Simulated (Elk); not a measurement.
An Elk run on SmCd with settings drawn from a wide range, so not all are converged; totals and levels move with the basis, and no second program has checked them. These are results of DFT, Wu-Cohen GGA, all-electron APW+lo, Dirac cores, scalar-relativistic bands with second-variational spin-orbit coupling in Elk 11.2.3 with local patches, not measurements. Elk's input is in atomic units.

Command: `OMP_NUM_THREADS=1 elk` The run took 0.03 s on 1 thread of Arm Neoverse N1, on a shared host, peak memory 0.04 GiB.

```
tasks
  0
  110
  115
  15
  10
  21

xctype
  26

rgkmax
  8.5

gmaxvr
  14

lmaxapw
  10

lmaxo
  5

lmaxi
  3

nrmtscf
  1

nempty
  6

epspot
  1e-06

epsengy
  1e-05

maxscl
  100

swidth
  0.0005

stype
  1

lradstp
  4

mixtype
  3

hmaxvr
  6

nxlo
  2

reducebf
  0.5

spinpol
  .true.

cmagz
  .true.

tforce
  .true.

spinorb
  .true.

sppath
  './'

avec
  7.12615721596 0.00000000000 0.00000000000
  0.00000000000 7.12615721596 0.00000000000
  0.00000000000 0.00000000000 7.12615721596

atoms
  2
  'Sm.in'
  1
  0.500000000000 0.500000000000 0.500000000000   0.000 0.000 -0.200
  'Cd.in'
  1
  0.000000000000 0.000000000000 0.000000000000   0.000 0.000 0.000

ngridk
  9 9 9

wplot
  120 100 1
  -0.55 0.3

plot1d
  8 30
  0.0000000000 0.0000000000 0.0000000000
  0.0000000000 0.5000000000 0.0000000000
  0.5000000000 0.5000000000 0.0000000000
  0.0000000000 0.0000000000 0.0000000000
  0.5000000000 0.5000000000 0.5000000000
  0.0000000000 0.5000000000 0.0000000000
  0.5000000000 0.5000000000 0.5000000000
  0.5000000000 0.5000000000 0.0000000000
```

Muffin-tin radii in the species files: Sm 2.24, Cd 2.08 bohr.

The cell comes from COD entry 1524567, which wasn't checked; take it as a given geometry.

Task: What does the run give?

Result: It refused before any iteration.
```
Error(init0): requested spin-polarised run with spin-unpolarised
 exchange-correlation functional
```
